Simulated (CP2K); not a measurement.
Crystal: GeSe.

```
CELL_PARAMETERS angstrom
10.79000 0.00000 0.00000
0.00000 3.82000 0.00000
0.00000 0.00000 4.38000
ATOMIC_POSITIONS crystal
Se 0.14800 0.25000 0.50300
Se 0.64800 0.25000 0.99700
Se 0.35200 0.75000 0.00300
Se 0.85200 0.75000 0.49700
Ge 0.87900 0.25000 0.10600
Ge 0.37900 0.25000 0.39400
Ge 0.62100 0.75000 0.60600
Ge 0.12100 0.75000 0.89400
```

Base run:

- Program: CP2K 2026.2
- Functional: SCAN
- Potentials or basis: POTENTIAL_UZH Se GTH-PBE-q6, Ge GTH-PBE-q4; DZVP-MOLOPT-PBE-GTH basis
- Density cutoff: 9184 eV
- k mesh: 2 × 5 × 5
- Occupations: fermi-dirac, width 0.05 eV
- Spin: no spin polarisation

Its results: band gap on the k mesh 0.92 eV, direct; pressure 4.2 GPa; largest force 0.231 eV/Å.

Question: After a change of settings the same cell gave: band gap on the k mesh 0.72 eV, direct; pressure 4.2 GPa; largest force 0.290 eV/Å. Which change was it?
A. functional from SCAN to HLE16
B. functional from SCAN to RPBE
C. functional from SCAN to PBE
D. functional from SCAN to LDA

Answer: C.

SCAN gives the wider gap, since meta-GGAs in the generalised Kohn-Sham scheme recover part of the derivative discontinuity.

Caveats: an odd mesh through Γ misses points on the zone boundary, where band edges often lie; the basis of atomic orbitals isn't converged, which shifts pressures, moduli and gaps; the potentials were made for another functional, which shifts forces and pressure (some runs).

Run times: 7 timed runs behind this (inputs of 8 atoms) took 20 to 67 s of wall time each (median 23 s), on one thread of Arm Neoverse V2. Launch command: `OMP_NUM_THREADS=1 cp2k.psmp -i gese_charges.inp -o gese_charges.out`. The hosts were shared with other jobs, which can slow a run.
